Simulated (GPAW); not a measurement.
Write an ASE script for GPAW 26.7.0 that does the following.

- Task: single point
- Functional: PBEsol
- Potentials or basis: PAW data sets generated in the run's folder for this functional
- Cutoff: 600 eV
- Basis: pw
- k mesh: 7 × 7 × 7
- Occupations: fermi-dirac, width 0.05 eV
- Spin: no spin polarisation
- Maxiter: 150

Crystal: NbRu3.

```
Ru Nb
1.0
     3.88511    0.00000    0.00000
     0.00000    3.88511    0.00000
     0.00000    0.00000    3.88511
Ru Nb
3 1
Direct
  0.49800 0.99924 0.49832
  0.50526 0.50750 0.98944
  0.99409 0.49749 0.48951
  0.00130 0.97752 0.99696
```

The cell comes from a database or a generator and needn't be the stable form of this composition.

The cell isn't the ideal one: atoms moved at random, drawn with an rms of 0.05 Å.

These files were run (other wordings do the same):

run.py

```python
from ase import Atoms
from ase.dft.bandgap import bandgap
from ase.io import write
from ase.units import GPa
from gpaw import GPAW, PW, setup_paths

setup_paths.insert(0, '.')

atoms = Atoms(['Ru', 'Ru', 'Ru', 'Nb'],
              cell=[[3.88511099, 0.0, 0.0],
                    [0.0, 3.88511099, 0.0],
                    [0.0, 0.0, 3.88511099]],
              scaled_positions=[[0.497998, -0.000765, 0.498319],
                                [0.505264, 0.507505, -0.010557],
                                [-0.005908, 0.497487, 0.489513],
                                [0.001305, -0.022478, -0.003036]],
              pbc=True)

calc = GPAW(mode=PW(600),
            xc='PBEsol',
            kpts={'size': (7, 7, 7), 'gamma': True},
            occupations={'name': 'fermi-dirac', 'width': 0.05},
            nbands=53,
            convergence={'density': 1e-05, 'energy': 1e-05},
            maxiter=150,
            txt='gpaw.txt')
atoms.calc = calc
energy = atoms.get_potential_energy()
forces = atoms.get_forces()
stress = atoms.get_stress()
calc.write('gs.gpw')
write('result.traj', atoms)
print(f'Energy: {energy:.6f} eV')
print('Forces (eV/A):')
print(forces.round(4))
print('Stress (GPa):', (stress / GPa).round(3))
print('Fermi level:', round(calc.get_fermi_level(), 4), 'eV')
print(f'Gap: {bandgap(calc)[0]:.4f} eV, direct: {bandgap(calc, direct=True)[0]:.4f} eV')
```

Potentials or basis: PAW data sets generated in the run's folder for this functional, pw.

Launch:

```bash
$ gpaw-setup -f PBEsol Nb Ru
$ OMP_NUM_THREADS=1 python run.py
```

It gave:

```yaml
Pressure: -7.4 GPa
Largest_force: 0.717 eV/Å
Band_gap_on_the_k_mesh: none (metal or under the smearing width)
```

Wall time 7.1 min on 1 thread of Intel(R) Xeon(R) Platinum 8259CL CPU @ 2.50GHz (Skylake/Cascade Lake) (shared host), peak memory 0.52 GiB.
